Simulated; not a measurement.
**CaH12Cl2O6, one structure, two calculations**

Cell: an entry of the Crystallography Open Database (COD), its atoms then relaxed with PBE in this cell.

```xyz
21
Lattice="7.8759 0.0000 0.0000 -3.9379 6.8207 0.0000 0.0000 0.0000 3.9545" Properties=species:S:1:pos:R:3 pbc="T T T"
Ca    0.0000    0.0000    0.0000
H     3.0366    0.6843    3.5625
H     5.7649    2.2876    3.5625
H     3.0122    3.8487    3.5625
H    -0.9257    2.9720    0.3920
H    -0.9013    6.1364    0.3920
H     1.8270    4.5330    0.3920
H     5.5814    0.7755    1.9063
H     4.4136    4.4459    1.9063
H     1.8188    1.5993    1.9063
H    -2.1191    5.2214    2.0482
H     1.6435    6.0452    2.0482
H     0.4757    2.3748    2.0482
Cl    0.0000    4.5471    1.5942
Cl    3.9379    2.2736    2.3603
O     2.4478    0.0000    0.0000
O    -1.2239    2.1199    0.0000
O     2.7140    4.7008    0.0000
O     6.1848    0.0000    1.9772
O    -3.0924    5.3562    1.9772
O     0.8455    1.4644    1.9772
```

Sites (sets of like atoms) are named by element and the number of their first atom in this list.

First run. Computed with an electronic-structure code: DFT, PBE, plane waves and PAW, scalar-relativistic, 420 eV cutoff, Γ-centred 4×4×6 k-points, Fermi–Dirac smearing 0.02 eV.

```csv
site,atom,V_zz (10²¹ V/m²),η
Ca,1,0.47,0.00
H2,2,3.57,0.14
H8,8,3.56,0.11
Cl,14,-3.26,0.00
O16,16,-14.84,0.71
O19,19,-13.33,0.78
```

Second run. The same atoms and settings, except that the functional is r2SCAN and the cutoff is 500 eV.

Question: What does the second run give?

Answer: 

| site | atom | V_zz | η | change of V_zz |
| --- | --- | --- | --- | --- |
| Ca | 1 | 0.50 | 0.00 | +0.03 |
| H2 | 2 | 3.48 | 0.15 | -0.09 |
| H8 | 8 | 3.47 | 0.11 | -0.09 |
| Cl | 14 | -2.85 | 0.00 | +0.41 |
| O16 | 16 | -15.18 | 0.71 | -0.34 |
| O19 | 19 | -13.69 | 0.78 | -0.36 |

The largest change of V_zz is on Cl, from -3.26 to -2.85. In per cent, |V_zz| changes by -3 to -2 on H, -13 on Cl, +2 to +3 on O (all sites that start above 0.5).

The lattice is static: at room temperature water may turn and average the couplings of its hydrogen.
For the second run: The largest force is 0.5 eV/Å, so the atoms aren't at the calculated equilibrium and relaxing them would move these values.

Time and hardware: of two timed runs behind this (inputs of 21 atoms), the shorter needed 67 s of wall time and the longer 79 s, on one thread of Arm Neoverse V2. Launch command: `dft run input.yaml --threads 1 --pin off --max-ram 2560MiB --backend cpu --events-out ev --progress --plain --runs-dir out`. The hosts were shared, so the times are rough. The program was a development build.
